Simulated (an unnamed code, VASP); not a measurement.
## CuNi: VASP beside the unnamed code

File INCAR:

```
PREC     = Accurate       # precision mode
ENCUT    = 520            # plane-wave cutoff, eV
EDIFF    = 1E-7           # SCF threshold, eV
ISMEAR   = -1             # smearing method
SIGMA    = 0.05           # smearing width, eV
LREAL    = F              # projectors in reciprocal space
LASPH    = T              # aspherical terms in the spheres
NELM     = 100            # most SCF steps
ALGO     = Normal         # electronic algorithm
ISIF     = 2              # what is computed and relaxed
LWAVE    = F              # write WAVECAR
LCHARG   = F              # write CHGCAR
ISPIN    = 2              # spin polarisation
MAGMOM   = 0.6 1          # initial moments
LORBIT   = 11             # projections on sites
LMAXMIX  = 4              # l up to which the mixer works
GGA      = PE             # functional
NBANDS   = 22             # bands
```

The input KPOINTS:

```
Automatic mesh
0
Gamma
  12 12 12
```

The input POSCAR:

```
CuNi
1.0
    1.2306701118      0.7105277203      4.0441902252
   -1.2306701118      0.7105277203      4.0441902252
    0.0000000000     -1.4210554406      4.0441902252
Cu Ni
1 1
Direct
    0.0000000000      0.0000000000      0.0000000000
    0.5000000000      0.5000000000      0.5000000000
```

File input.yaml:

```yaml
crystal:
  lattice:
    - [1.2306701118, 0.7105277203, 4.0441902252]
    - [-1.2306701118, 0.7105277203, 4.0441902252]
    - [0.0, -1.4210554406, 4.0441902252]
  atoms:
    - { symbol: Cu, position: [0.0, 0.0, 0.0], spin: 0.6 }
    - { symbol: Ni, position: [0.5, 0.5, 0.5], spin: 1.0 }
hamiltonian:
  xc: pbe
  pseudopotentials: { kind: paw }
magnetization:
  spin_polarized: true
kpoints:
  mp_grid: { grid: [12, 12, 12] }
scf:
  occupations: { method: fermi_dirac, width: 0.05 }
output:
  forces: true
  stress: true
  eigenvalues: true
```

Change from the starting cell: volume scaled by 0.98.

Alike in both runs: task single point; functional PBE; k mesh 12 × 12 × 12; occupations fermi-dirac, width 0.05 eV; collinear spin, ferromagnetic start.

|  | VASP | unnamed code |
| --- | --- | --- |
| version | VASP 6.6.1 | unnamed code |
| potentials or method | VASP PAW PBE potentials, release 64 (Cu, Ni) | unnamed-code PAW |
| plane-wave cutoff (eV) | 520 | 420 |
| valence electrons in the cell | 21 | 37 |

VASP gave:

```
gap on the k mesh at the Fermi level (eV)       : none
pressure (GPa)                                  : 13.2
largest component of the traceless stress (GPa) : 0.40
net moment per atom (μB)                        : 0.00
```

Q: What did the unnamed code give for the same quantities?

A: gap on the k mesh at the Fermi level (eV): none; pressure (GPa): 13.0; largest component of the traceless stress (GPa): 0.44; net moment per atom (μB): 0.00.

A gap of «none» marks a metal or a gap that the smearing closes. The functional is the same, so the differences come from potentials, cutoffs and numerics. The two sets of potentials don't hold the same shells in valence.

Caveats: the starting moments weren't kept (unnamed code).

Time and hardware:

- unnamed code: 13 s of wall time on 2 threads of an Arm Neoverse V1, started by `dft run input.yaml --threads 2 --pin off --max-ram 5120MiB --backend cpu --events-out ev --progress --plain --runs-dir out`.

Each run was timed once on a host shared with other jobs, which can slow it. A time includes anything else that the run computed. The unnamed code was a development build.
